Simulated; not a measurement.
Geometry optimisation: input, command and trajectory.

```yaml
crystal:
  lattice:
    - [4.9455399978, 0.0, 0.0]
    - [0.0, 4.9455399978, 0.0]
    - [0.0, 0.0, 2.8485033501]
  atoms:
    - { symbol: Ta, position: [0.0, 0.0, 0.5] }
    - { symbol: Ta, position: [0.5, 0.5, 0.0] }
    - { symbol: O, position: [0.7138184335, 0.2861815665, 0.5] }
    - { symbol: O, position: [0.2861815665, 0.7138184335, 0.5] }
    - { symbol: O, position: [0.2138184335, 0.2138184335, 0.0] }
    - { symbol: O, position: [0.7861815665, 0.7861815665, 0.0] }
basis:
  ecutwfc: 420
kpoints:
  mp_grid: { grid: [8, 8, 12] }
hamiltonian:
  xc: pbe
scf:
  occupations: { method: gaussian, width: 0.1 }
output:
  forces: true
  stress: true
  eigenvalues: true
  write_density: true
  write_potential: true
  elf: true
  volumetric_format: npy
relax:
  adjacent_minimum: "off"
  f_tol: 0.01
  max_steps: 30
  cell: { stress_tol: 0.1, fix: [volume] }
```

```bash
dft run input.yaml --threads 1 --pin off --max-ram 2560MiB --backend cpu --events-out ev --progress --plain --runs-dir out
```

All numbers below come from DFT PBE, scalar-relativistic, plane waves, PAW.

The volume is held at 0.97 times that of the relaxed cell.

Of 5 frames 4 are shown, positions in Å and forces in eV/Å; the SCF threshold varies from step to step. Steps run on the plane waves of an earlier cell, with a Pulay correction in the pressure. The basis is chosen afresh for the last frame, the zero of the energies, and at times for earlier ones too; energy and pressure step there, also at an unchanged geometry.

```xyz
6
Lattice="4.9455 0.0000 0.0000 0.0000 4.9455 0.0000 0.0000 0.0000 2.8485" Properties=species:S:1:pos:R:3:forces:R:3 pbc="T T T" step=1 free_energy_over_end_meV_per_atom=0.13 pressure_GPa=8.38
Ta    0.0000    0.0000    1.4243    0.0000    0.0000    0.0000
Ta    2.4728    2.4728    0.0000    0.0000    0.0000    0.0000
O     3.5302    1.4153    1.4243    0.0491   -0.0491    0.0000
O     1.4153    3.5302    1.4243   -0.0491    0.0491    0.0000
O     1.0574    1.0574    0.0000    0.0491    0.0491    0.0000
O     3.8881    3.8881    0.0000   -0.0491   -0.0491    0.0000
6
Lattice="4.9489 0.0000 0.0000 0.0000 4.9489 0.0000 0.0000 0.0000 2.8447" Properties=species:S:1:pos:R:3:forces:R:3 pbc="T T T" step=2 free_energy_over_end_meV_per_atom=0.04 pressure_GPa=8.32
Ta    0.0000    0.0000    1.4223    0.0000    0.0000    0.0000
Ta    2.4744    2.4744    0.0000    0.0000    0.0000    0.0000
O     3.5345    1.4144    1.4223    0.0307   -0.0307    0.0000
O     1.4144    3.5345    1.4223   -0.0307    0.0307    0.0000
O     1.0601    1.0601    0.0000    0.0307    0.0307    0.0000
O     3.8888    3.8888    0.0000   -0.0307   -0.0307    0.0000
6
Lattice="4.9478 0.0000 0.0000 0.0000 4.9478 0.0000 0.0000 0.0000 2.8459" Properties=species:S:1:pos:R:3:forces:R:3 pbc="T T T" step=3 free_energy_over_end_meV_per_atom=0.02 pressure_GPa=8.26
Ta    0.0000    0.0000    1.4230    0.0000    0.0000    0.0000
Ta    2.4739    2.4739    0.0000    0.0000    0.0000    0.0000
O     3.5361    1.4117    1.4230   -0.0168    0.0168    0.0000
O     1.4117    3.5361    1.4230    0.0168   -0.0168    0.0000
O     1.0622    1.0622    0.0000   -0.0168   -0.0168    0.0000
O     3.8856    3.8856    0.0000    0.0168    0.0168    0.0000
6
Lattice="4.9497 0.0000 0.0000 0.0000 4.9497 0.0000 0.0000 0.0000 2.8437" Properties=species:S:1:pos:R:3:forces:R:3 pbc="T T T" step=5 free_energy_over_end_meV_per_atom=0.00 pressure_GPa=8.27
Ta    0.0000    0.0000    1.4218    0.0000    0.0000    0.0000
Ta    2.4749    2.4749    0.0000    0.0000    0.0000    0.0000
O     3.5371    1.4127    1.4218   -0.0002    0.0002    0.0000
O     1.4127    3.5371    1.4218    0.0002   -0.0002    0.0000
O     1.0622    1.0622    0.0000   -0.0002   -0.0002    0.0000
O     3.8875    3.8875    0.0000    0.0002    0.0002    0.0000
```

It took 70 s on 1 thread of Arm Neoverse V1, on a shared host, peak memory 0.46 GiB.

Spin–orbit coupling is left out, which can shift energies with elements as heavy as these.